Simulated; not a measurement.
A plane-wave DFT run (scalar-relativistic PAW potentials unless the input names others): input and command.

```yaml
crystal:
  lattice:
    - [5.1866503447, 0.0, 0.0]
    - [-2.5933251724, 4.4917709591, 0.0]
    - [0.0, 0.0, 5.2814660663]
  atoms:
    - { symbol: K, position: [0.6666666667, 0.3333333333, 0.7202659248] }
    - { symbol: K, position: [0.3333333333, 0.6666666667, 0.2797340752] }
    - { symbol: Pd, position: [0.0, 0.0, 0.0] }
    - { symbol: C, position: [0.0, 0.0, 0.6202726555] }
    - { symbol: C, position: [0.0, 0.0, 0.3797273445] }
basis:
  ecutwfc: 420
kpoints:
  mp_grid: { grid: [6, 6, 6] }
hamiltonian:
  xc: pbe
  hubbard: { sites: [{ species: Pd, l: d, u_eff: 40.0 }] }
scf:
  occupations: { method: gaussian, width: 0.02 }
  max_iter: 80
output:
  forces: true
  eigenvalues: true
  stress: true
```

```bash
dft run input.yaml --threads 4 --pin off --max-ram 9216MiB --backend cpu --events-out ev --progress --plain --runs-dir out
```

Abridged log:
```
Basis set: ecut = 420 eV, 2411 PW (Γ), exchange–correlation on 72×72×72 points (8 copies of the dense FFT grid, shifted against one another)
Bands: 27, of which v1, the nominal top of the filled ones, is band 22 counted from 1 (21 counted from 0)
Symmetry: 12 space group operations
k-points: 34 of 216
SCF iter   1: F=—  HF=-10547.157957 eV  |F-HF|=—  |Δ(HF+E_count)|=         —  Δρ=6.11e-2  dr2=4.91e0  ethr=3.10e-3  ⟨swp⟩=7.0  Hψ=4093  notcnv=0
SCF iter   2: F=—  HF=-10545.627054 eV  |F-HF|=—  |Δ(HF+E_count)|=    1.53e0  Δρ=2.25e-2  dr2=4.25e-1  ethr=3.10e-3  ⟨swp⟩=3.0  Hψ=2164  notcnv=0  defer=34
SCF iter   3: F=—  HF=-10545.555183 eV  |F-HF|=—  |Δ(HF+E_count)|=   7.19e-2  Δρ=7.70e-3  dr2=5.31e-2  ethr=9.65e-4  ⟨swp⟩=2.6  Hψ=1488  notcnv=0  defer=34
SCF iter   4: F=—  HF=-10545.575920 eV  |F-HF|=—  |Δ(HF+E_count)|=   2.07e-2  Δρ=1.41e-3  dr2=4.23e-3  ethr=1.21e-4  ⟨swp⟩=3.4  Hψ=1461  notcnv=0  defer=34
SCF iter   5: F=—  HF=-10545.582262 eV  |F-HF|=—  |Δ(HF+E_count)|=   6.34e-3  Δρ=4.97e-4  dr2=3.38e-4  ethr=9.62e-6  ⟨swp⟩=3.0  Hψ=1674  notcnv=0  defer=34
SCF iter   6: F=—  HF=-10545.582981 eV  |F-HF|=—  |Δ(HF+E_count)|=   7.18e-4  Δρ=2.00e-4  dr2=8.04e-5  ethr=7.68e-7  ⟨swp⟩=2.2  Hψ=1752  notcnv=0  defer=34
SCF iter   7: F=—  HF=-10545.583031 eV  |F-HF|=—  |Δ(HF+E_count)|=   5.04e-5  Δρ=3.70e-5  dr2=1.57e-6  ethr=1.83e-7  ⟨swp⟩=2.0  Hψ=1571  notcnv=0  defer=34
SCF iter   8: F=-10545.583037 eV  HF=-10545.583037 eV  |F-HF|=2.05e-7  |Δ(HF+E_count)|=   5.67e-6  Δρ=5.23e-6  dr2=3.27e-8  ethr=2.27e-10  ⟨swp⟩=10.7  Hψ=5165  notcnv=0
SCF 1 converged in 8 iterations: F = -10545.583037 eV  dr2 = 3.27e-8
SCF converged after 8 iterations
Free energy (F): -10545.583037 eV
Harris-Foulkes:  -10545.583037 eV  (|F-HF|=2.05e-7)
Internal energy: -10545.583037 eV  (E = F + TS)
E sigma→0 (E₀):  -10545.583037 eV
Fermi energy:    4.878215 eV
--- Forces (eV/Å), atoms counted from 1 ---
  atom   1  K      0.00000000     0.00000000     0.03792943
  atom   2  K      0.00000000     0.00000000    -0.03792943
  atom   3  Pd     0.00000000     0.00000000     0.00000000
  atom   4  C      0.00000000     0.00000000    -4.55385971
  atom   5  C      0.00000000     0.00000000     4.55385971
--- Stress (GPa, compression-positive) ---
       -0.502429       0.000000       0.000000
        0.000000      -0.502429       0.000000
        0.000000       0.000000      16.619200
  P = ⅓ Tr σ = 5.2048 GPa (52.048 kbar)
Occupation matrices written to <dir>
```

Q: What should be changed?

A: The fault is an enormous or negative U (hamiltonian.hubbard: not typed → {"sites": [{"species": "Pd", "l": "d", "u_eff": 40.0}]}, the first being the value of the sound run). Setting it back cures it. The run converged all the same, with an energy at zero smearing 948 meV/atom above the reference's (the Hamiltonian itself differs), pressure 5.20 GPa, largest force 4.554 eV/Å, gap on the mesh 3.18 eV, so convergence alone doesn't show that an input is right. A reference run on usual settings, whose relaxation ended at this geometry, converged, and the end of its own relaxation has pressure 0.03 GPa, largest force 0.003 eV/Å, gap on the mesh 1.39 eV.

Run times: of two timed runs behind this (inputs of 5 atoms), the shorter needed 1.5 s of wall time and the longer 4.2 s, on 4 threads (processor not recorded). Of these: PBE cell relaxation, 4.2 s. The program was a development build.
